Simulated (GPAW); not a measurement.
Write an ASE script for GPAW 26.7.0 that does the following.

| Item | Value |
| --- | --- |
| Task | relaxation of cell and atoms |
| Functional | PBEsol |
| Dispersion | D3(BJ) |
| Potentials or basis | PAW data sets generated in the run's folder for this functional |
| Cutoff | 600 eV |
| Basis | pw |
| k mesh | 8 × 8 × 4 |
| Occupations | fermi-dirac, width 0.05 eV |
| Spin | no spin polarisation |
| Maxiter | 150 |
| Optimizer | BFGS |
| Fmax | 0.02 eV/Å |
| Max steps | 60 |
| Convergence | density=1e-05 forces=0.0001 |

Crystal: In.

```
In
1.0
     3.33548    0.00000    0.00000
    -1.66774    2.88861    0.00000
     0.00000    0.00000    5.50914
In
2
Direct
  0.66667 0.33333 0.75000
  0.33333 0.66667 0.25000
```

This isn't the form of In at room conditions, which is tetragonal.

One way to write it, as run:

run.py

```python
from ase import Atoms
from ase.calculators.mixing import SumCalculator
from ase.filters import FrechetCellFilter
from ase.io import write
from ase.optimize import BFGS
from dftd3.ase import DFTD3
from gpaw import GPAW, PW, setup_paths

setup_paths.insert(0, '.')

atoms = Atoms(['In', 'In'],
              cell=[[3.335484782, 0.0, 0.0],
                    [-1.667742391, 2.8886145552, 0.0],
                    [0.0, 0.0, 5.50914292]],
              scaled_positions=[[0.6666666667, 0.3333333333, 0.75],
                                [0.3333333333, 0.6666666667, 0.25]],
              pbc=True)

calc = GPAW(mode=PW(600),
            xc='PBEsol',
            kpts={'size': (8, 8, 4), 'gamma': True},
            occupations={'name': 'fermi-dirac', 'width': 0.05},
            nbands=23,
            convergence={'density': 1e-05, 'forces': 0.0001},
            maxiter=150,
            txt='gpaw.txt')
atoms.calc = SumCalculator([calc, DFTD3(method='pbesol', damping='d3bj')])
opt = BFGS(FrechetCellFilter(atoms), trajectory='relax.traj', logfile='-')
done = opt.run(fmax=0.02, steps=60)
calc.write('gs.gpw')
write('result.traj', atoms)
print('Converged:', done)
print('Cell:', atoms.cell.cellpar().round(4))
print('Volume:', round(atoms.get_volume(), 4))
print(atoms.get_scaled_positions().round(5))
```

Potentials or basis: PAW data sets generated in the run's folder for this functional, pw.

The run is started by

```console
$ gpaw-setup -f PBEsol In
$ OMP_NUM_THREADS=1 python run.py
```

Results of the run:

```json
{
  "Relaxed volume": "24.44 Å³/atom",
  "Relaxed cell": "a = 3.158 Å, b = 3.158 Å, c = 5.660 Å, α = 90.00°, β = 90.00°, γ = 120.00°",
  "Space group after relaxing (to 0.05 Å)": "P6_3/mmc (No. 194)",
  "Energy gained by relaxing": "46.4 meV/atom",
  "Ionic steps": "10",
  "Pressure after relaxing": "0.0 GPa",
  "Band gap on the k mesh": "none (metal or under the smearing width)",
  "Dispersion energy per atom": "-0.384 eV"
}
```

Caveat: the real-space grid changes only in steps as the cell moves; pairwise dispersion overbinds metals, which lowers pressure and volume.

Wall time 2.8 min on 1 thread of Arm Neoverse V2, with other jobs on the host, peak memory 0.32 GiB.
